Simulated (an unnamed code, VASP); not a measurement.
## TlBr in VASP and in the unnamed code

The input INCAR:

```
ALGO = Normal ; EDIFF = 1E-8
ENCUT = 520 ; GGA = PE
ISIF = 2 ; ISMEAR = -1
LASPH = T ; LCHARG = F
LEFG = T ; LREAL = F
LWAVE = F ; NBANDS = 17
NELM = 80 ; PREC = Accurate
SIGMA = 0.01
```

Contents of KPOINTS:

```
k-points
0
Gamma
  6 6 6
```

File POSCAR:

```
TlBr
1.0
    4.0103056021      0.0000000000      0.0000000000
    0.0000000000      4.0103056021      0.0000000000
    0.0000000000      0.0000000000      3.8906000000
Tl Br
1 1
Direct
    0.0000000000      0.0000000000      0.0000000000
    0.5000000000      0.5000000000      0.5000000000
```

Input for the unnamed code:

```yaml
crystal:
  lattice:
    - [4.0103056021, 0.0, 0.0]
    - [0.0, 4.0103056021, 0.0]
    - [0.0, 0.0, 3.8906]
  atoms:
    - { symbol: Tl, position: [0.0, 0.0, 0.0] }
    - { symbol: Br, position: [0.5, 0.5, 0.5] }
kpoints:
  mp_grid: { grid: [6, 6, 6] }
scf:
  occupations: { method: fermi_dirac, width: 0.01 }
hamiltonian:
  xc: pbe
  pseudopotentials: { kind: paw }
output:
  forces: true
  stress: true
  eigenvalues: true
  efg: { contact_densities: true }
```

Change from the starting cell: z stretched by -2 % at fixed volume, PAW files.

Alike in both runs: task electric field gradients; functional PBE; k mesh 6 × 6 × 6; occupations fermi-dirac, width 0.01 eV; no spin polarisation.

|  | VASP | unnamed code |
| --- | --- | --- |
| version | VASP 6.6.1 | unnamed code |
| potentials or method | VASP PAW PBE potentials, release 64 (Tl_d, Br) | PAW with the unnamed code's default frozen-core files, scalar-relativistic |
| plane-wave cutoff (eV) | 520 | 420 |
| valence electrons in the cell | 20 | 20 |

VASP gave:

- gap on the k mesh at the Fermi level (eV): 1.70
- pressure (GPa): 1.4
- largest component of the traceless stress (GPa): 0.52
- Vzz of the field gradient on the site that differs most (V/Å²): 2.9

**Question.** Estimate the unnamed code's values.

**Answer.** gap on the k mesh at the Fermi level (eV): 1.69; pressure (GPa): 1.4; largest component of the traceless stress (GPa): 0.52; Vzz of the field gradient on the site that differs most (V/Å²): 6.9.

The unnamed code warned: «gradients_without_spin_orbit».

Caveats: spin-orbit coupling is left out, which as a rule narrows the gap of such compounds by several tenths of an eV. A k mesh can miss the band edges.
